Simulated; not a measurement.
## MgSe under changes of volume

One of the cells (20.246 Å³/atom); the others are scaled copies at fixed shape and fractional positions:

```
Se Mg
1.0
     0.00000    2.72550    2.72550
     2.72550    0.00000    2.72550
     2.72550    2.72550    0.00000
Se Mg
1 1
Direct
  0.50000 0.50000 0.50000
  0.00000 0.00000 0.00000
```

| Item | Value |
| --- | --- |
| Program | unnamed code |
| Functional | PBE |
| Potentials or basis | all-electron LAPW, scalar-relativistic |
| Cutoff | 210 eV (chosen from the basis error) |
| Basis error allowed | 0.0005 eV/atom |
| k mesh | 8 × 8 × 8 |
| Occupations | fermi-dirac, width 0.05 eV |
| Spin | no spin polarisation |

```tsv
volume (Å³/atom)	energy over the lowest point (meV/atom)	pressure (GPa)	gap on the mesh (eV)
19.031	36.37	6.8	1.92
19.436	21.36	5.1	1.89
19.841	10.61	3.5	1.85
20.246	?	?	?
20.651	0.27	0.7	1.79
21.056	0.00	-0.5	1.75
21.461	2.58	-1.5	1.72
```

Question: What does the run at 20.246 Å³/atom give?

Answer: Energy over the lowest point 3.70 meV/atom; pressure 2.0 GPa; gap on the mesh 1.82 eV.

Worked out: A Birch-Murnaghan fit of order 3 (a polynomial in V^(-2/3)) to the other rows has its minimum at 20.89 Å³/atom with B0 = V·E''(V) = 61 GPa and B' = 4.1. It gives 3.70 meV/atom at 20.246 Å³/atom, against the run's 3.70, and -dE/dV = 2.0 GPa, against 2.0. A straight line through the other rows of the gap, of slope -1.68 eV per unit of ln V, gives 1.82 eV, against the run's 1.82.

Energies are extrapolated to zero smearing.

A mesh can miss the band edges. Spin-orbit coupling on Se is left out.

Time and hardware: 7 timed runs behind this (PBE single point; inputs of 2 atoms) needed 6.2 to 10 s of wall time each (median 7.8 s), on one thread of Intel Xeon Platinum 8259CL (Skylake/Cascade Lake). Launch command: `dft run input.yaml --threads 1 --pin off --max-ram 2560MiB --backend cpu --events-out ev --progress --plain --runs-dir out`. The hosts were shared with other jobs. The program was a development build.
